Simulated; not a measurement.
**Ti3Al5: moving one atom along a line**

The task, for Ti3Al5: map the energy as atom 1 (Ti) is pushed off its site.

Method: DFT PBEsol, scalar-relativistic, plane waves, PAW.

1 further run of the same task is left out (set aside as unsound or not needed). Runs told in other sessions of the task aren't counted.

**1. Starting point**

Symmetry: P4/mmm, No. 123, tetragonal system. The conventional cell has a = 3.883 Å, b = 3.883 Å, c = 8.297 Å, α = 90.00°, β = 90.00°, γ = 90.00°. Ti (site symmetry 4/mmm) has 4 Ti at 2.75 Å and 8 Al at 2.83 Å in its first shell of neighbours. Around Ti (site symmetry 4/mmm) lie 12 Al at 2.75 to 2.86 Å. Around Al (site symmetry 2mm) lie 6 Al at 2.75 to 2.86 Å and 6 Ti at 2.83 to 2.86 Å. Al (site symmetry 4/mmm) is surrounded by 4 Ti at 2.75 Å and 8 Al at 2.86 Å.

Coordinates:

```cif
data_structure
_symmetry_space_group_name_H-M 'P4/mmm'
_symmetry_Int_Tables_number 123
_cell_length_a 3.8833
_cell_length_b 3.8833
_cell_length_c 8.2969
_cell_angle_alpha 90.000
_cell_angle_beta 90.000
_cell_angle_gamma 90.000
_cell_volume 125.12
loop_
_atom_site_label
_atom_site_type_symbol
_atom_site_symmetry_multiplicity
_atom_site_Wyckoff_symbol
_atom_site_fract_x
_atom_site_fract_y
_atom_site_fract_z
_atom_site_occupancy
Ti1 Ti 1 b 0.00000 0.00000 0.50000 1
Ti2 Ti 1 c 0.50000 0.50000 0.00000 1
Ti3 Ti 1 d 0.50000 0.50000 0.50000 1
Al1 Al 4 i 0.00000 0.50000 0.25235 1
Al2 Al 1 a 0.00000 0.00000 0.00000 1
```

It goes back to an entry of the Materials Project, which need not be the stable form.

It is the result of an earlier relaxation at this level (volume 15.64 Å³/atom; gap on the mesh: none (metal)).

**2. Zero of energy**

The reference gives a free energy of -10047.6971 eV, pressure -0.01 GPa, largest force 0.002 eV/Å and gap on the mesh none (metal). It was computed beforehand with the settings of the runs below.

**3. Next: moving one atom along a line**

Atom 1 (Ti) is moved by x along the Cartesian unit vector (0.000, 1.000, 0.000); the cell and all other atoms stay fixed. Forces below are components along that vector, summed over the moved atoms. In a periodic cell its images move with it.

**4. x = -0.300 Å**

input.yaml

```yaml
crystal:
  lattice:
    - [3.88329512, 0.0, 0.0]
    - [0.0, 3.88329512, 0.0]
    - [0.0, 0.0, 8.2968849545]
  atoms:
    - { symbol: Ti, position: [0.0, -0.0772539791, 0.5] }
    - { symbol: Ti, position: [0.5, 0.5, 0.0] }
    - { symbol: Ti, position: [0.5, 0.5, 0.5] }
    - { symbol: Al, position: [0.0, 0.5, 0.2523516175] }
    - { symbol: Al, position: [0.0, 0.5, 0.7476483825] }
    - { symbol: Al, position: [0.5, 0.0, 0.2523516175] }
    - { symbol: Al, position: [0.5, 0.0, 0.7476483825] }
    - { symbol: Al, position: [0.0, 0.0, 0.0] }
basis:
  ecutwfc: 420
kpoints:
  mp_grid: { grid: [10, 10, 6] }
hamiltonian:
  xc: pbesol
scf:
  occupations: { method: gaussian, width: 0.15 }
output:
  forces: true
  stress: true
  eigenvalues: true
```

Run with:

```console
$ dft run input.yaml --threads 2 --pin off --max-ram 5120MiB --backend cpu --events-out ev --progress --plain --runs-dir out
```

Log, cut to the lines that bear on the results:

```text
Warning: RAYON_NUM_THREADS=2 ignored (pool sized by the plan → 2); use --threads N
[...]
Pseudopotentials: kind: paw
Pseudopotential: Ti, paw, valence charge 12, recommended cutoff 420 eV (normal), Ti.paw
Pseudopotential: Al, paw, valence charge 3, recommended cutoff 420 eV (normal), Al.paw
Functional definition: PBEsol
[...]
Crystal: 8 atoms, lattice volume = 125.117 Å³
Basis set: ecut = 420 eV, 2483 PW (Γ), exchange–correlation on 54×54×120 points (8 copies of the dense FFT grid, shifted against one another)
Bands: 34, of which v1, the nominal top of the filled ones, is band 26 counted from 1 (25 counted from 0)
Symmetry: 4 space group operations
Space group: Pmm2 (ITA 25), of the structure as read, at distance tolerance 5.0e-5 Å
k-points: 144 of 600 (time reversal used)
[...]
SCF iter   1: F=—  HF=-10047.268559 eV  |F-HF|=—  |Δ(HF+E_count)|=         —  Δρ=1.40e-2  dr2=7.90e-1  ethr=1.77e-3  ⟨swp⟩=6.5  Hψ=22559  notcnv=0
[...]
SCF iter   7: F=-10047.217298 eV  HF=-10047.217298 eV  |F-HF|=6.63e-9  |Δ(HF+E_count)|=   5.14e-8  Δρ=2.49e-6  dr2=1.04e-8  ethr=1.96e-10  ⟨swp⟩=9.4  Hψ=19358  notcnv=0
[...]
SCF converged after 7 iterations
Free energy (F): -10047.217298 eV
[...]
E sigma→0 (E₀):  -10047.184457 eV
Entropy (-TS):   -0.065682 eV (-8.210 meV/atom)
Fermi energy:    10.600919 eV
[...]
--- Forces (eV/Å), atoms counted from 1 ---
  atom   1  Ti     0.00000000     3.18688165     0.00000000
  atom   2  Ti     0.00000000    -0.22589998     0.00000000
  atom   3  Ti     0.00000000    -1.62934839     0.00000000
  atom   4  Al     0.00000000    -0.38878195    -0.25109246
  atom   5  Al     0.00000000    -0.38878195     0.25109246
  atom   6  Al    -0.00000000    -0.25934530    -0.00300341
  atom   7  Al     0.00000000    -0.25934530     0.00300341
  atom   8  Al     0.00000000    -0.03539459     0.00000000
[...]
--- Stress (GPa, compression-positive) ---
        1.620552       0.000000       0.000000
        0.000000       1.126535       0.000000
        0.000000       0.000000       0.989555
  P = ⅓ Tr σ = 1.2455 GPa (12.455 kbar)
--- Band table (eV; the first three rows and the last of 144) ---
[...]
```

Wall time 13 s (2 threads of Intel Xeon 6975P-C (Granite Rapids), shared host); peak memory 0.74 GiB.

**5. x = 0.240 Å**

input.yaml, as its differences from that of step 4:

```diff
@@ -6,3 +6,3 @@
   atoms:
-    - { symbol: Ti, position: [0.0, -0.0772539791, 0.5] }
+    - { symbol: Ti, position: [0.0, 0.0618031833, 0.5] }
     - { symbol: Ti, position: [0.5, 0.5, 0.0] }
```

Run with:

```console
$ dft run input.yaml --threads 2 --pin off --max-ram 5120MiB --backend cpu --events-out ev --progress --plain --runs-dir out
```

Log, cut to the lines that bear on the results:

```text
Warning: RAYON_NUM_THREADS=2 ignored (pool sized by the plan → 2); use --threads N
[...]
Pseudopotentials: kind: paw
Pseudopotential: Ti, paw, valence charge 12, recommended cutoff 420 eV (normal), Ti.paw
Pseudopotential: Al, paw, valence charge 3, recommended cutoff 420 eV (normal), Al.paw
Functional definition: PBEsol
[...]
Crystal: 8 atoms, lattice volume = 125.117 Å³
Basis set: ecut = 420 eV, 2483 PW (Γ), exchange–correlation on 54×54×120 points (8 copies of the dense FFT grid, shifted against one another)
Bands: 34, of which v1, the nominal top of the filled ones, is band 26 counted from 1 (25 counted from 0)
Symmetry: 4 space group operations
Space group: Pmm2 (ITA 25), of the structure as read, at distance tolerance 5.0e-5 Å
k-points: 144 of 600 (time reversal used)
[...]
SCF converged after 7 iterations
Free energy (F): -10047.389828 eV
[...]
E sigma→0 (E₀):  -10047.358400 eV
Entropy (-TS):   -0.062855 eV (-7.857 meV/atom)
Fermi energy:    10.598971 eV
[...]
--- Forces (eV/Å), atoms counted from 1 ---
  atom   1  Ti     0.00000000    -2.56072917     0.00000000
  atom   2  Ti     0.00000000     0.18365966     0.00000000
  atom   3  Ti     0.00000000     1.31753591     0.00000000
  atom   4  Al     0.00000000     0.29872435    -0.15752483
  atom   5  Al     0.00000000     0.29872435     0.15752483
  atom   6  Al     0.00000000     0.21563955    -0.00104953
  atom   7  Al    -0.00000000     0.21563955     0.00104953
  atom   8  Al     0.00000000     0.03081733     0.00000000
[...]
--- Stress (GPa, compression-positive) ---
        1.081236       0.000000       0.000000
        0.000000       0.775892       0.000000
        0.000000       0.000000       0.575184
  P = ⅓ Tr σ = 0.8108 GPa (8.108 kbar)
--- Band table (eV; the first three rows and the last of 144) ---
[...]
```

Wall time 13 s (2 threads of Intel Xeon 6975P-C (Granite Rapids), shared host); peak memory 0.74 GiB.

**6. x = -0.180 Å**

input.yaml, as its differences from that of step 5:

```diff
@@ -6,3 +6,3 @@
   atoms:
-    - { symbol: Ti, position: [0.0, 0.0618031833, 0.5] }
+    - { symbol: Ti, position: [0.0, -0.0463523875, 0.5] }
     - { symbol: Ti, position: [0.5, 0.5, 0.0] }
```

Run with:

```console
$ dft run input.yaml --threads 2 --pin off --max-ram 5120MiB --backend cpu --events-out ev --progress --plain --runs-dir out
```

Log, cut to the lines that bear on the results:

```text
Warning: RAYON_NUM_THREADS=2 ignored (pool sized by the plan → 2); use --threads N
[...]
Pseudopotentials: kind: paw
Pseudopotential: Ti, paw, valence charge 12, recommended cutoff 420 eV (normal), Ti.paw
Pseudopotential: Al, paw, valence charge 3, recommended cutoff 420 eV (normal), Al.paw
Functional definition: PBEsol
[...]
Crystal: 8 atoms, lattice volume = 125.117 Å³
Basis set: ecut = 420 eV, 2483 PW (Γ), exchange–correlation on 54×54×120 points (8 copies of the dense FFT grid, shifted against one another)
Bands: 34, of which v1, the nominal top of the filled ones, is band 26 counted from 1 (25 counted from 0)
Symmetry: 4 space group operations
Space group: Pmm2 (ITA 25), of the structure as read, at distance tolerance 5.0e-5 Å
k-points: 144 of 600 (time reversal used)
[...]
SCF converged after 7 iterations
Free energy (F): -10047.524330 eV
[...]
E sigma→0 (E₀):  -10047.493984 eV
Entropy (-TS):   -0.060691 eV (-7.586 meV/atom)
Fermi energy:    10.597536 eV
[...]
--- Forces (eV/Å), atoms counted from 1 ---
  atom   1  Ti     0.00000000     1.92161022     0.00000000
  atom   2  Ti     0.00000000    -0.13970003     0.00000000
  atom   3  Ti     0.00000000    -0.99213884     0.00000000
  atom   4  Al    -0.00000000    -0.21604514    -0.08660675
  atom   5  Al     0.00000000    -0.21604514     0.08660675
  atom   6  Al    -0.00000000    -0.16663590     0.00043018
  atom   7  Al     0.00000000    -0.16663590    -0.00043018
  atom   8  Al     0.00000000    -0.02441685     0.00000000
[...]
--- Stress (GPa, compression-positive) ---
        0.646802       0.000000       0.000000
        0.000000       0.475009       0.000000
        0.000000       0.000000       0.255467
  P = ⅓ Tr σ = 0.4591 GPa (4.591 kbar)
--- Band table (eV; the first three rows and the last of 144) ---
[...]
```

Wall time 13 s (2 threads of Intel Xeon 6975P-C (Granite Rapids), shared host); peak memory 0.74 GiB.

**7. x = 0.120 Å**

input.yaml, as its differences from that of step 6:

```diff
@@ -6,3 +6,3 @@
   atoms:
-    - { symbol: Ti, position: [0.0, -0.0463523875, 0.5] }
+    - { symbol: Ti, position: [0.0, 0.0309015916, 0.5] }
     - { symbol: Ti, position: [0.5, 0.5, 0.0] }
```

Run with:

```console
$ dft run input.yaml --threads 2 --pin off --max-ram 5120MiB --backend cpu --events-out ev --progress --plain --runs-dir out
```

Log, cut to the lines that bear on the results:

```text
Warning: RAYON_NUM_THREADS=2 ignored (pool sized by the plan → 2); use --threads N
[...]
Pseudopotentials: kind: paw
Pseudopotential: Ti, paw, valence charge 12, recommended cutoff 420 eV (normal), Ti.paw
Pseudopotential: Al, paw, valence charge 3, recommended cutoff 420 eV (normal), Al.paw
Functional definition: PBEsol
[...]
Crystal: 8 atoms, lattice volume = 125.117 Å³
Basis set: ecut = 420 eV, 2483 PW (Γ), exchange–correlation on 54×54×120 points (8 copies of the dense FFT grid, shifted against one another)
Bands: 34, of which v1, the nominal top of the filled ones, is band 26 counted from 1 (25 counted from 0)
Symmetry: 4 space group operations
Space group: Pmm2 (ITA 25), of the structure as read, at distance tolerance 5.0e-5 Å
k-points: 144 of 600 (time reversal used)
[...]
SCF converged after 7 iterations
Free energy (F): -10047.620369 eV
[...]
E sigma→0 (E₀):  -10047.590775 eV
Entropy (-TS):   -0.059188 eV (-7.399 meV/atom)
Fermi energy:    10.596493 eV
[...]
--- Forces (eV/Å), atoms counted from 1 ---
  atom   1  Ti     0.00000000    -1.27975020     0.00000000
  atom   2  Ti     0.00000000     0.09418567     0.00000000
  atom   3  Ti     0.00000000     0.66208967     0.00000000
  atom   4  Al     0.00000000     0.13982002    -0.03703794
  atom   5  Al     0.00000000     0.13982002     0.03703794
  atom   6  Al     0.00000000     0.11352221     0.00132724
  atom   7  Al    -0.00000000     0.11352221    -0.00132724
  atom   8  Al     0.00000000     0.01679537     0.00000000
[...]
--- Stress (GPa, compression-positive) ---
        0.325458       0.000000       0.000000
        0.000000       0.247398       0.000000
        0.000000       0.000000       0.029775
  P = ⅓ Tr σ = 0.2009 GPa (2.009 kbar)
--- Band table (eV; the first three rows and the last of 144) ---
[...]
```

It took 13 s on 2 threads of Intel Xeon 6975P-C (Granite Rapids), shared host; peak memory 0.72 GiB.

**8. At x = -0.060 Å**

input.yaml, as its differences from that of step 7:

```diff
@@ -6,3 +6,3 @@
   atoms:
-    - { symbol: Ti, position: [0.0, 0.0309015916, 0.5] }
+    - { symbol: Ti, position: [0.0, -0.0154507958, 0.5] }
     - { symbol: Ti, position: [0.5, 0.5, 0.0] }
```

Run with:

```console
$ dft run input.yaml --threads 2 --pin off --max-ram 5120MiB --backend cpu --events-out ev --progress --plain --runs-dir out
```

Log, cut to the lines that bear on the results:

```text
Warning: RAYON_NUM_THREADS=2 ignored (pool sized by the plan → 2); use --threads N
[...]
Pseudopotentials: kind: paw
Pseudopotential: Ti, paw, valence charge 12, recommended cutoff 420 eV (normal), Ti.paw
Pseudopotential: Al, paw, valence charge 3, recommended cutoff 420 eV (normal), Al.paw
Functional definition: PBEsol
[...]
Crystal: 8 atoms, lattice volume = 125.117 Å³
Basis set: ecut = 420 eV, 2483 PW (Γ), exchange–correlation on 54×54×120 points (8 copies of the dense FFT grid, shifted against one another)
Bands: 34, of which v1, the nominal top of the filled ones, is band 26 counted from 1 (25 counted from 0)
Symmetry: 4 space group operations
Space group: Pmm2 (ITA 25), of the structure as read, at distance tolerance 5.0e-5 Å
k-points: 144 of 600 (time reversal used)
[...]
SCF converged after 7 iterations
Free energy (F): -10047.677927 eV
[...]
E sigma→0 (E₀):  -10047.648772 eV
Entropy (-TS):   -0.058310 eV (-7.289 meV/atom)
Fermi energy:    10.595875 eV
[...]
--- Forces (eV/Å), atoms counted from 1 ---
  atom   1  Ti     0.00000000     0.63916431     0.00000000
  atom   2  Ti     0.00000000    -0.04743856     0.00000000
  atom   3  Ti     0.00000000    -0.33106798     0.00000000
  atom   4  Al     0.00000000    -0.06855137    -0.00785676
  atom   5  Al     0.00000000    -0.06855137     0.00785676
  atom   6  Al     0.00000000    -0.05751377     0.00168077
  atom   7  Al     0.00000000    -0.05751377    -0.00168077
  atom   8  Al     0.00000000    -0.00852940     0.00000000
[...]
--- Stress (GPa, compression-positive) ---
        0.126422       0.000000       0.000000
        0.000000       0.106403       0.000000
        0.000000       0.000000      -0.103201
  P = ⅓ Tr σ = 0.0432 GPa (0.432 kbar)
--- Band table (eV; the first three rows and the last of 144) ---
[...]
```

It took 13 s on 2 threads of Intel Xeon 6975P-C (Granite Rapids), shared host; peak memory 0.73 GiB.

**9. x = 0.270 Å**

input.yaml, as its differences from that of step 8:

```diff
@@ -6,3 +6,3 @@
   atoms:
-    - { symbol: Ti, position: [0.0, -0.0154507958, 0.5] }
+    - { symbol: Ti, position: [0.0, 0.0695285812, 0.5] }
     - { symbol: Ti, position: [0.5, 0.5, 0.0] }
```

Run with:

```console
$ dft run input.yaml --threads 2 --pin off --max-ram 5120MiB --backend cpu --events-out ev --progress --plain --runs-dir out
```

Log, cut to the lines that bear on the results:

```text
[...]
SCF converged after 7 iterations
Free energy (F): -10047.308262 eV
[...]
E sigma→0 (E₀):  -10047.276167 eV
Entropy (-TS):   -0.064189 eV (-8.024 meV/atom)
Fermi energy:    10.599866 eV
[...]
--- Forces (eV/Å), atoms counted from 1 ---
  atom   1  Ti     0.00000000    -2.87638615     0.00000000
  atom   2  Ti     0.00000000     0.20500399     0.00000000
  atom   3  Ti     0.00000000     1.47599422     0.00000000
  atom   4  Al     0.00000000     0.34278921    -0.20137947
  atom   5  Al     0.00000000     0.34278921     0.20137947
  atom   6  Al     0.00000000     0.23822969    -0.00197343
  atom   7  Al     0.00000000     0.23822969     0.00197343
  atom   8  Al     0.00000000     0.03336402     0.00000000
[...]
--- Stress (GPa, compression-positive) ---
        1.338305       0.000000       0.000000
        0.000000       0.946975       0.000000
        0.000000       0.000000       0.770453
  P = ⅓ Tr σ = 1.0186 GPa (10.186 kbar)
--- Band table (eV; the first three rows and the last of 144) ---
[...]
```

Run time: 13 s. Hardware: 2 threads of Intel Xeon 6975P-C (Granite Rapids), shared host; peak memory 0.73 GiB.

**10. Point x = 0.210 Å**

input.yaml, as its differences from that of step 9:

```diff
@@ -6,3 +6,3 @@
   atoms:
-    - { symbol: Ti, position: [0.0, 0.0695285812, 0.5] }
+    - { symbol: Ti, position: [0.0, 0.0540777854, 0.5] }
     - { symbol: Ti, position: [0.5, 0.5, 0.0] }
```

Run with:

```console
$ dft run input.yaml --threads 2 --pin off --max-ram 5120MiB --backend cpu --events-out ev --progress --plain --runs-dir out
```

Log, cut to the lines that bear on the results:

```text
[...]
SCF converged after 7 iterations
Free energy (F): -10047.461874 eV
[...]
E sigma→0 (E₀):  -10047.431029 eV
Entropy (-TS):   -0.061689 eV (-7.711 meV/atom)
Fermi energy:    10.598202 eV
[...]
--- Forces (eV/Å), atoms counted from 1 ---
  atom   1  Ti     0.00000000    -2.24197306     0.00000000
  atom   2  Ti     0.00000000     0.16188634     0.00000000
  atom   3  Ti     0.00000000     1.15581636     0.00000000
  atom   4  Al     0.00000000     0.25650998    -0.11932630
  atom   5  Al     0.00000000     0.25650998     0.11932630
  atom   6  Al     0.00000000     0.19172484    -0.00024308
  atom   7  Al     0.00000000     0.19172484     0.00024308
  atom   8  Al     0.00000000     0.02781028     0.00000000
[...]
--- Stress (GPa, compression-positive) ---
        0.850409       0.000000       0.000000
        0.000000       0.617475       0.000000
        0.000000       0.000000       0.403549
  P = ⅓ Tr σ = 0.6238 GPa (6.238 kbar)
--- Band table (eV; the first three rows and the last of 144) ---
[...]
```

Wall time 13 s (2 threads of Intel Xeon 6975P-C (Granite Rapids), shared host); peak memory 0.75 GiB.

**11. x = 0.150 Å**

input.yaml, as its differences from that of step 10:

```diff
@@ -6,3 +6,3 @@
   atoms:
-    - { symbol: Ti, position: [0.0, 0.0540777854, 0.5] }
+    - { symbol: Ti, position: [0.0, 0.0386269895, 0.5] }
     - { symbol: Ti, position: [0.5, 0.5, 0.0] }
```

Run with:

```console
$ dft run input.yaml --threads 2 --pin off --max-ram 5120MiB --backend cpu --events-out ev --progress --plain --runs-dir out
```

Log, cut to the lines that bear on the results:

```text
[...]
SCF converged after 7 iterations
Free energy (F): -10047.577164 eV
[...]
E sigma→0 (E₀):  -10047.547235 eV
Entropy (-TS):   -0.059858 eV (-7.482 meV/atom)
Fermi energy:    10.596965 eV
[...]
--- Forces (eV/Å), atoms counted from 1 ---
  atom   1  Ti     0.00000000    -1.60065598     0.00000000
  atom   2  Ti     0.00000000     0.11712221     0.00000000
  atom   3  Ti     0.00000000     0.82737687     0.00000000
  atom   4  Al     0.00000000     0.17720250    -0.05921859
  atom   5  Al     0.00000000     0.17720250     0.05921859
  atom   6  Al     0.00000000     0.14051963     0.00095515
  atom   7  Al    -0.00000000     0.14051963    -0.00095515
  atom   8  Al     0.00000000     0.02071885     0.00000000
[...]
--- Stress (GPa, compression-positive) ---
        0.471445       0.000000       0.000000
        0.000000       0.351018       0.000000
        0.000000       0.000000       0.130903
  P = ⅓ Tr σ = 0.3178 GPa (3.178 kbar)
--- Band table (eV; the first three rows and the last of 144) ---
[...]
```

Wall time 13 s (2 threads of Intel Xeon 6975P-C (Granite Rapids), shared host); peak memory 0.74 GiB.

**12. At x = 0.090 Å**

input.yaml, as its differences from that of step 11:

```diff
@@ -6,3 +6,3 @@
   atoms:
-    - { symbol: Ti, position: [0.0, 0.0386269895, 0.5] }
+    - { symbol: Ti, position: [0.0, 0.0231761937, 0.5] }
     - { symbol: Ti, position: [0.5, 0.5, 0.0] }
```

Run with:

```console
$ dft run input.yaml --threads 2 --pin off --max-ram 5120MiB --backend cpu --events-out ev --progress --plain --runs-dir out
```

Log, cut to the lines that bear on the results:

```text
[...]
SCF converged after 7 iterations
Free energy (F): -10047.653952 eV
[...]
E sigma→0 (E₀):  -10047.624615 eV
Entropy (-TS):   -0.058675 eV (-7.334 meV/atom)
Fermi energy:    10.596128 eV
[...]
--- Forces (eV/Å), atoms counted from 1 ---
  atom   1  Ti     0.00000000    -0.95922469     0.00000000
  atom   2  Ti     0.00000000     0.07093722     0.00000000
  atom   3  Ti     0.00000000     0.49660220     0.00000000
  atom   4  Al     0.00000000     0.10368943    -0.01995294
  atom   5  Al     0.00000000     0.10368943     0.01995294
  atom   6  Al     0.00000000     0.08579766     0.00155924
  atom   7  Al    -0.00000000     0.08579766    -0.00155924
  atom   8  Al     0.00000000     0.01271455     0.00000000
[...]
--- Stress (GPa, compression-positive) ---
        0.210042       0.000000       0.000000
        0.000000       0.165534       0.000000
        0.000000       0.000000      -0.048131
  P = ⅓ Tr σ = 0.1091 GPa (1.091 kbar)
--- Band table (eV; the first three rows and the last of 144) ---
[...]
```

Wall time 13 s (2 threads of Intel Xeon 6975P-C (Granite Rapids), shared host); peak memory 0.72 GiB.

**13. The scan collected**

Collected from the runs (energy zero: the undisturbed cell):

| x (Å) | ΔE (meV/cell) | force on the moved atoms (eV/Å) | pressure (GPa) |
| --- | --- | --- | --- |
| -0.300 | 479.8 | 3.187 | 1.2 |
| -0.180 | 172.8 | 1.922 | 0.5 |
| -0.060 | 19.2 | 0.639 | 0.0 |
| 0.000 | 0.0 | 0.000 | 0.0 |
| 0.090 | 43.1 | -0.959 | 0.1 |
| 0.120 | 76.7 | -1.280 | 0.2 |
| 0.150 | 119.9 | -1.601 | 0.3 |
| 0.210 | 235.2 | -2.242 | 0.6 |
| 0.240 | 307.3 | -2.561 | 0.8 |
| 0.270 | 388.8 | -2.876 | 1.0 |

Not run, since symmetry makes them alike: 0.300 repeats -0.300, -0.240 repeats 0.240, 0.180 repeats -0.180, -0.120 repeats 0.120, 0.060 repeats -0.060. Energy, pressure and gap are the same there.

**14. Results**

| quantity | value |
| --- | --- |
| force constant along x, from the points at -0.060, 0 and 0.090 Å | 10.66 eV/Å² |

What this shows: The restoring force grows by 10.66 eV/Å per Å near the site; for the mass of Ti against a rigid frame that is a vibration of about 246 cm⁻¹. No sampled point lies below the undisturbed cell.
